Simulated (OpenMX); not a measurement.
# AlBW under changes of volume

One of the cells (11.543 Å³/atom); the others are scaled copies at fixed shape and fractional positions:

```
CELL_PARAMETERS angstrom
1.60298 -6.95870 0.00000
1.60298 6.95870 0.00000
0.00000 0.00000 3.10445
ATOMIC_POSITIONS crystal
W 0.90958 0.09042 0.25000
W 0.09042 0.90958 0.75000
Al 0.30014 0.69986 0.75000
Al 0.69986 0.30014 0.25000
B 0.46548 0.53452 0.75000
B 0.53452 0.46548 0.25000
```

The cell comes from a database or a generator and needn't be the stable form of this composition.

```yaml
Program: OpenMX 3.8.5
Functional: LDA
Potentials_or_basis: OpenMX 2013 LDA set, W7.0-s3p2d2f1, Al7.0-s2p2d1, B7.0-s2p2d1, fixed grid of 36 × 36 × 36 points
k_mesh: 9 × 9 × 9
Occupations: fermi-dirac, width 0.05 eV
Spin: no spin polarisation
```

```csv
volume (Å³/atom),energy over the lowest point (meV/atom),largest force (eV/Å)
11.081,1.39,0.172
11.312,0.00,0.129
11.543,5.98,0.230
11.774,?,?
12.005,37.38,0.437
```

What does the run at 11.774 Å³/atom give?

Energy over the lowest point 18.61 meV/atom; largest force 0.338 eV/Å.

Worked out: A Birch-Murnaghan fit of order 2 (a polynomial in V^(-2/3)) to the other rows has its minimum at 11.24 Å³/atom with B0 = V·E''(V) = 258 GPa at fixed shape and positions, which overstates the stiffness. It gives 18.67 meV/atom at 11.774 Å³/atom, against the run's 18.61.

Energies are extrapolated to zero smearing.

Caveats: the basis of atomic orbitals isn't converged, which shifts pressures, moduli and gaps.

Cost: 5 timed runs behind this (LDA single point; inputs of 6 atoms) took 6.8 to 7.6 min of wall time each (median 7 min), on one thread of Arm Neoverse V1. Launch command: `openmx AlBW.dat -nt 1 > AlBW.std`. The hosts were shared with other jobs, which can slow a run.
